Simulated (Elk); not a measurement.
LiBr in Elk: the effect of functional

The system is LiBr.

```
Br Li
1.0
     0.00000    2.75065    2.75065
     2.75065    0.00000    2.75065
     2.75065    2.75065    0.00000
Br Li
1 1
Direct
  0.50000 0.50000 0.50000
  0.00000 0.00000 0.00000
```

Alike in all runs:

* Program: Elk 11.2.3 (patched build)
* Task: band structure
* Potentials or basis: APW+lo
* rgkmax: 8
* k mesh: 8 × 8 × 8
* Occupations: fermi-dirac, width 0.05 eV
* Spin: no spin polarisation

Task: One run gave: gap on the mesh 6.71 eV. Which functional did it use?
A. LDA
B. PBEsol
C. TB-mBJ

Result: C.

```csv
functional,gap on the mesh (eV)
LDA,4.65
PBEsol,4.78
TB-mBJ,6.71
```

Caveats: this is a model potential without an energy functional, so only levels have meaning (some runs).

Time and hardware: 3 timed runs behind this (inputs of 2 atoms) took 11 to 52 s of wall time each, on 2 threads of Arm Neoverse V2. The hosts were shared, so the times are rough.
